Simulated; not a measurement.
The system is BaMn2Sb2.

```
Ba Sb Mn
1.0
    -2.26515    2.26515    6.47191
     2.26515   -2.26515    6.47191
     2.26515    2.26515   -6.47191
Ba Sb Mn
1 2 2
Direct
  0.00000 0.00000 0.00000
  0.36377 0.36377 0.00000
  0.63623 0.63623 0.00000
  0.25000 0.75000 0.50000
  0.75000 0.25000 0.50000
```

The cell is a database's computed one.

Base run:

```yaml
Program: an electronic-structure code
Functional: PBEsol
Potentials_or_basis: built-in PAW
Cutoff: "420 eV (not typed: the program's choice for these potentials)"
k_mesh: 8 × 8 × 8
Occupations: fermi-dirac, width 0.05 eV
Spin: no spin polarisation
```

Its results: band gap on the k mesh none (metal or under the smearing width); pressure -11.4 GPa; largest force 1.784 eV/Å.

Question: The run is repeated on the same cell with these changes: spin from no spin polarisation to collinear spin, antiferromagnetic start. What comes out?

Answer: Band gap on the k mesh none (metal or under the smearing width); pressure -2.8 GPa; net moment 0.00 μB per cell; site moments Ba -0.00; Sb -0.00; Mn +3.65, -3.65 μB; largest force 0.201 eV/Å.

Caveats: the PAW data sets come from PBE, with cores solved anew for the run's functional, which leaves a small shift of forces and pressure; forces of over 1 eV/Å show positions far from the minimum, so gaps and moduli don't describe the material at rest (some runs).

Of two timed runs behind this (PBEsol single point; inputs of 5 atoms), the shorter took 19 s of wall time and the longer 73 s, on 2 threads of Arm Neoverse V1. Launch command: `dft run input.yaml --threads 2 --pin off --max-ram 5632MiB --backend cpu --events-out ev --progress --plain --runs-dir out`. The hosts were shared, so the times are rough. The program was a development build.
